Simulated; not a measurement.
**SrCoO₃: settings compared**

Launch command:

```bash
dft run input.yaml --threads 1 --pin off --max-ram 2560MiB --backend cpu --events-out ev --progress --plain --runs-dir out
```

The input file (plane waves):

```yaml
crystal:
  lattice:
    - [3.796478, 0.0, 0.0]
    - [0.0, 3.796478, 0.0]
    - [0.0, 0.0, 3.796478]
  atoms:
    - { symbol: Sr, position: [0.0, 0.0, 0.0] }
    - { symbol: Co, position: [0.5, 0.5, 0.5] }
    - { symbol: O, position: [0.5, 0.5, 0.0] }
    - { symbol: O, position: [0.0, 0.5, 0.5] }
    - { symbol: O, position: [0.5, 0.0, 0.5] }
  symmetry: { tolerance: 0.0003 }
kpoints:
  mp_grid: { grid: [5, 5, 5], shift: [0, 0, 0] }
magnetization:
  spin_polarized: false
scf:
  occupations: { method: cold, width: 0.0343 }
hamiltonian:
  pseudopotentials: { kind: paw }
  xc: r2scan
basis:
  ecutwfc: 500
output:
  forces: true
  stress: true
  eigenvalues: true
  write_density: true
  write_potential: true
  elf: true
  volumetric_format: npy
```

Origin of the cell: a database entry, scaled a little.

Output of this run (shortened):

```
SCF iter   1: F=—  HF=-10393.450884 eV  Δρ=2.26e-2  dr2=1.66e-1  dr2_τ=2.51e-1
SCF iter   2: F=—  HF=-10393.692440 eV  S|Δr|=    0.00e0  Δρ=3.94e-2  dr2=5.34e-1  dr2_τ=1.83e-2  defer=7  recentre
SCF iter   3: F=—  HF=-10393.651419 eV  S|Δr|=    0.00e0  Δρ=1.62e-2  dr2=8.69e-2  dr2_τ=2.47e-3  defer=7
SCF iter   4: F=—  HF=-10393.653082 eV  S|Δr|=    0.00e0  Δρ=7.91e-3  dr2=7.88e-3  dr2_τ=1.42e-3  defer=7
SCF iter   5: F=—  HF=-10393.658843 eV  S|Δr|=    0.00e0  Δρ=1.69e-3  dr2=9.93e-4  dr2_τ=5.27e-5  defer=7
SCF iter   6: F=—  HF=-10393.658813 eV  S|Δr|=    0.00e0  Δρ=6.35e-4  dr2=1.41e-4  dr2_τ=1.17e-5  defer=7
SCF iter   7: F=—  HF=-10393.658814 eV  S|Δr|=    0.00e0  Δρ=3.02e-4  dr2=2.93e-5  dr2_τ=9.18e-7  defer=7
SCF iter   8: F=—  HF=-10393.658795 eV  S|Δr|=    0.00e0  Δρ=4.67e-5  dr2=7.91e-7  dr2_τ=3.21e-8  defer=7
SCF iter   9: F=—  HF=-10393.658795 eV  S|Δr|=    0.00e0  Δρ=5.78e-5  dr2=1.53e-6  dr2_τ=5.24e-8  defer=7
SCF iter  10: F=-10393.658795 eV  HF=-10393.658795 eV  S|Δr|=    0.00e0  Δρ=9.96e-6  dr2=5.09e-8  dr2_τ=1.85e-9
SCF 1 converged in 10 iterations: F = -10393.658795 eV  dr2 = 5.09e-8
SCF converged after 10 iterations
Stability not checked: this state was not tested for a lower state beside it, because cold or Methfessel-Paxton smearing, or corrected tetrahedra, fill the levels in a way that the test cannot read (fill_not_monotonic; […]
Free energy (F): -10393.658795 eV
Harris-Foulkes:  -10393.658795 eV  (|F-HF|=2.24e-8)
Internal energy: -10393.662013 eV  (E = F + TS)
E sigma→0 (E₀):  -10393.659868 eV
Entropy (-TS):   0.003218 eV (0.644 meV/atom)
Fermi energy:    10.182788 eV
--- Per-component energies (eV) ---
  E_band       = -428.548818
  E_kinetic    = 1223.373881
  E_local      = -5315.491882  (includes V_loc(G=0)·N_el)
  E_nonlocal   = 793.610325
  E_hartree    = 2095.766712
  E_xc         = -541.875362
  E_vxc        = -724.222064  (∫ρ·V_xc dr)
  E_paw        = -4709.517384  (= ΣΔE_a)
  E_vpaw       = -641.134391  (= ΣTr[D̂ρ^β])
  E_aug_tail   = 0.003216  (compensation charges beyond the density's cutoff)
  E_vtau       = 43.785331  (kinetic-family band-sum trace: ∫τ·v_τ [+ j·A + Jᵃ·Aᵃ] dr)
  E_ewald      = -3938.994453
  E_core_change = -0.537065  (= ΣΔE_core)
  E_smearing   = 0.003218  (= −TS)
  Σ components = -10393.658795   (vs F -10393.658795, Δ=0.00e0)
--- Forces (eV/Å), atoms counted from 1 ---
  atom   1  Sr    -0.000000    -0.000000    -0.000000
  atom   2  Co     0.000000    -0.000000    -0.000000
  atom   3  O      0.000000    -0.000000    -0.000000
  atom   4  O      0.000000     0.000000     0.000000
  atom   5  O      0.000000    -0.000000    -0.000000
  max |Σ_I F_I| component: 0.0 eV/Å
--- Stress (GPa, compression-positive) ---
       -4.681749      -0.000000       0.000000
       -0.000000      -4.681749       0.000000
        0.000000       0.000000      -4.681749
  P = ⅓ Tr σ = -4.6817 GPa (-46.817 kbar)
```

The same input was run again with these changes:

1. `scf.eigensolver.kind` default → davidson; `scf.occupations.width` 0.0343 → default; `scf.occupations.method` cold → tetrahedron
2. `scf.convergence.dr2_threshold` default → 1.0e-09; `accuracy` default → high
3. `hamiltonian.hubbard` default → { sites: [{ species: Co, l: d, u_eff: 2.0 }], double_counting: fll }
4. `basis.ecutwfc` 500 → "14.7 Ry"

```
 run        end  SCF iterations  P (GPa)  max force component (eV/Å)  moment (μB)  ΔE(σ→0) (meV/atom)
base  converged              10    -4.68                       0.000            –                   0
   1  converged              12    -4.72                       0.000            –               -4.29
   2  converged              12    -4.68                       0.000            –                0.00
   3  converged              17    -2.00                       0.000            –                   –
   4  converged              11    23.79                       0.000            –             8060.51
```

Energies are compared only where functional, datasets, charge and starting cell are the same.

Not properties of the system: run 4 (too coarse or loose: `basis.ecutwfc` = "14.7 Ry").

Caveats of the base run: no spin polarisation, so a magnetic state may lie lower; the k mesh is coarse if the cell is a metal.

Run 1: forces and stress under tetrahedra may miss the slope of the energy.
Run 4: the cutoff lies below the datasets' advice.

The base run ran for 4 s of wall time on 1 CPU thread(s) of a shared host, from the program's own first density.
